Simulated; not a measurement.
**How the vibrations of ZrS$_{2}$ change with volume**

These are results of DFT PBEsol, scalar-relativistic, plane waves, PAW, not measurements. Settings: 420 eV plane-wave cutoff, Γ-centred 12×12×6 mesh, fixed occupations. No spin polarisation. Phonons by linear response, acoustic sum rule imposed.

Relaxed structure:
```
CELL_PARAMETERS angstrom
3.62738 0.00000 0.00000
-1.81369 3.14140 0.00000
0.00000 0.00000 5.88745
ATOMIC_POSITIONS crystal
Zr 0.00000 0.00000 0.00000
S 0.33333 0.66667 0.24681
S 0.66667 0.33333 0.75319
```

Cells at 0.98 and 1.02 times the equilibrium volume were relaxed in shape and atoms as far as symmetry leaves them free; γ = −d ln ν / d ln V, modes matched by rank.

(1) Give the optical frequencies at Γ without the LO field (cm⁻¹) at the three volumes and the mode Grüneisen parameters.

(2) What pressures hold the two strained cells, and what bulk modulus follows?

(3) How does the gap respond?

(4) And the dielectric constants (a third of the trace)?

Answers

(1)
```
0.98 V    V  1.02 V     γ  degeneracy
   161  159     158  0.46           2
   251  250     249  0.16           2
   315  313     310  0.39           1
   324  323     323  0.14           1
```

(2) 0.42 GPa at 0.98 V and -0.28 GPa at 1.02 V, so B = −dP/d ln V ≈ 17 GPa.

(3) It is 0.67, 0.77 and 0.86 eV at 0.98, 1 and 1.02 V: dE_g/d ln V = 4.6 eV.

(4) ε∞: 10.32, 9.94, 9.61; ε0: 35.6, 35.3, 34.8, in order of rising volume.

Wall-clock times, where recorded: PBEsol fixed-volume relaxation (2 runs, 3 atoms), 9.9 to 11 s each on one thread of AMD EPYC 9R45 (Zen 5); PBEsol cell relaxation (3 atoms), 15 s on one thread of Intel Xeon 6975P-C (Granite Rapids); PBEsol phonon run (3 runs), 1.8 to 2.1 min each on one thread of AMD EPYC 9R45 (Zen 5). Each time covers all that its run computed. The hosts were shared with other jobs. The program was a development build.
